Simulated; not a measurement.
## MnAu under changes of volume

One of the cells (16.827 Å³/atom); the others are scaled copies at fixed shape and fractional positions:

```
CELL_PARAMETERS angstrom
3.18872 0.00000 0.00000
0.00000 3.18872 0.00000
0.00000 0.00000 3.30986
ATOMIC_POSITIONS crystal
Au 0.00000 0.00000 0.00000
Mn 0.50000 0.50000 0.50000
```

The cell comes from a database or a generator and needn't be the stable form of this composition.

| Property | Result |
| --- | --- |
| Program | unnamed code |
| Functional | PBEsol |
| Potentials or basis | all-electron LAPW, scalar-relativistic |
| Cutoff | 267 eV (chosen from the basis error) |
| Basis error allowed | 0.0005 eV/atom |
| k mesh | 8 × 8 × 8 |
| Occupations | fermi-dirac, width 0.05 eV |
| Spin | collinear spin, ferromagnetic start |
| Starting moments | [0.0, 4.0] μB |

```tsv
volume (Å³/atom)	energy over the lowest point (meV/atom)	pressure (GPa)	moment (μB per cell)
15.818	0.00	-1.4	3.96
16.154	5.72	-3.9	4.01
16.491	16.16	-6.0	4.06
16.827	30.69	-7.8	4.11
17.164	48.87	-9.5	4.16
17.500	70.33	-11.0	4.20
17.837	?	?	?
```

What does the run at 17.837 Å³/atom give?

Energy over the lowest point 94.75 meV/atom; pressure -12.3 GPa; moment 4.24 μB per cell.

Worked out: A Birch-Murnaghan fit of order 3 (a polynomial in V^(-2/3)) to the other rows has its minimum at 15.62 Å³/atom, just outside them, with B0 = V·E''(V) = 124 GPa and B' = 4.5 at fixed shape and positions, which overstates the stiffness. It gives 94.70 meV/atom at 17.837 Å³/atom, against the run's 94.75, and -dE/dV = -12.2 GPa, against -12.3. A straight line through the other rows of the moment, of slope 0.144 μB per Å³/atom, extrapolates to 4.25 μB, against the run's 4.24.

Energies are extrapolated to zero smearing.

Timing: 7 timed runs behind this (PBEsol single point; inputs of 2 atoms) needed 31 to 33 s of wall time each (median 32 s), on 2 threads of Arm Neoverse V2. Launch command: `dft run input.yaml --threads 2 --pin off --max-ram 6144MiB --backend cpu --events-out ev --progress --plain --runs-dir out`. The hosts were shared, so the times are rough. The program was a development build.
